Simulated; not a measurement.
**LaTaO4**

Level of theory: DFT, r²SCAN, scalar-relativistic, no spin polarisation; plane waves to 500 eV with PAW datasets, Γ-centred 6×6×4 mesh, 0.05 eV Gaussian smearing; PAW files: the program's generated set soft_2.

```xyz
12
Lattice="1.9761 -7.3562 0.0000 1.9761 7.3562 0.0000 0.0000 0.0000 5.6490" Properties=species:S:1:pos:R:3 pbc="T T T"
La    1.9761   -4.8366    4.6786
La    1.9761    4.8366    1.8541
Ta    1.9761   -1.2526    4.4119
Ta    1.9761    1.2526    1.5874
O     1.9761   -2.9273    3.2459
O     1.9761    2.9273    0.4214
O     1.9761   -2.4015    0.2705
O     1.9761    2.4015    3.0950
O     1.9761    6.0837    4.2262
O     1.9761   -6.0837    1.4017
O     1.9761   -0.4517    2.4752
O     1.9761    0.4517    5.2997
```

The chain of runs began from a cell as deposited in COD, expanded in volume.

The cell has space group Cmc2_1 (read at 0.01 Å). In it the stress is 0.00, 0.00, 0.00, 0.00, 0.00, 0.00 GPa and the largest force component 0.003 eV/Å. Each change below starts from this cell, without further relaxation. Stress is in GPa, positive in compression, in the order xx, yy, zz, yz, xz, xy; energies are counted from the cell above.

Question: What happens when atom 5 (O) is moved by 0.08 Å along x?

Answer: The energy changes by 23.9 meV per cell, and the force on it along the shift is -0.598 eV/Å (−F/u = 7.48 eV/Å²). Stress: 0.07, 0.02, 0.04, 0.00, -0.04, 0.26.
```tsv
atom	Fx (eV/Å)	Fy	Fz
La1	0.044	0.001	-0.001
La2	0.145	0.015	-0.033
Ta3	-0.016	0.006	-0.001
Ta4	-0.001	0.005	0.003
O5	-0.598	-0.007	0.041
O6	0.005	-0.006	-0.005
O7	0.010	0.000	-0.010
O8	0.118	-0.014	0.002
O9	0.273	0.014	0.008
O10	0.005	-0.001	-0.002
O11	-0.030	-0.005	0.004
O12	0.045	-0.009	-0.005
```
In a harmonic crystal the energy would rise by −½F·u = ½ × 7.48 × 0.08² eV = 23.9 meV, which matches.

Question: A single strain component, atoms carried along, gave the stress 1.83, 7.46, 3.41, 0.00, 0.00, 0.00. Which component, and about how large?

Answer: An engineering strain of -2 % in yy; the energy changes by 74.7 meV per cell.

Question: All atoms and the cell are disturbed at random:
```xyz
12
Lattice="1.9466 -7.3569 0.0552 1.9527 7.3586 -0.0374 0.0254 -0.0356 5.7034" Properties=species:S:1:pos:R:3 pbc="T T T"
La    2.0022   -4.8611    4.7046
La    1.9768    4.8570    1.8111
Ta    1.9375   -1.3038    4.5599
Ta    1.9884    1.2404    1.6223
O     1.9238   -2.9750    3.2816
O     1.9776    2.9604    0.3600
O     1.9162   -2.3637    0.3406
O     1.9958    2.3484    3.1327
O     1.9619    6.0497    4.2753
O     1.9707   -6.0654    1.4346
O     1.9447   -0.4885    2.5333
O     1.9479    0.4040    5.3359
```
Give the energy change, the stress and the forces.

Answer: 275.2 meV per cell; stress 4.33, -0.09, -1.04, 1.33, -1.09, -0.01 GPa. The gap on the mesh goes from 3.89 eV to 4.00 eV.
| atom | Fx (eV/Å) | Fy | Fz |
| --- | --- | --- | --- |
| La1 | -0.069 | -0.208 | 0.475 |
| La2 | -0.271 | 0.062 | 0.783 |
| Ta3 | 0.174 | 0.192 | -2.175 |
| Ta4 | -0.090 | -0.648 | -0.319 |
| O5 | 0.332 | 0.279 | 0.435 |
| O6 | -0.110 | -0.512 | 0.691 |
| O7 | 0.325 | -0.539 | 0.331 |
| O8 | -0.156 | 0.047 | -0.324 |
| O9 | -0.356 | -0.186 | 0.032 |
| O10 | -0.035 | -0.090 | 0.032 |
| O11 | 0.120 | 0.989 | -0.575 |
| O12 | 0.137 | 0.615 | 0.614 |

Kohn–Sham gaps of semilocal functionals lie under measured ones, often by a third or more. No spin–orbit coupling, a notable omission for heavy elements.

The response to moving O5 along x reflects the direction of its bonds. Its Ta–O bond lies in the yz plane, so the shift bends this bond rather than stretching it, and Ta3 feels almost no force along x. The restoring force of -0.598 eV/Å is instead balanced mainly by O9, La2 and O8, which suggests O–O repulsion and La–O contacts as the main sources of stiffness.

In the random distortion, Ta3 carries by far the largest force, -2.175 eV/Å along z. It has been pushed towards O7 and O12, shortening bonds that were already the shortest in its octahedron, and the force drives it back.

The gap widens from 3.89 to 4.00 eV. With Ta(V) formally having an empty d shell, the band edges should be mainly oxygen p and tantalum d, so stronger Ta–O antibonding mixing is a probable cause, though strain and atomic displacements act together here. The positive curvature for O5 doesn't establish dynamical stability, since coupled displacements could still include a soft mode.

Cost: 4 timed runs behind this (r2SCAN single point; inputs of 12 atoms) took 21 s to 2.2 min of wall time each, on 4 threads of Arm Neoverse V2. Launch command: `dft run input.yaml --threads 4 --pin off --max-ram 8192MiB --backend cpu --events-out ev --progress --plain --runs-dir out`. The hosts were shared, so the times are rough. The program was a development build.
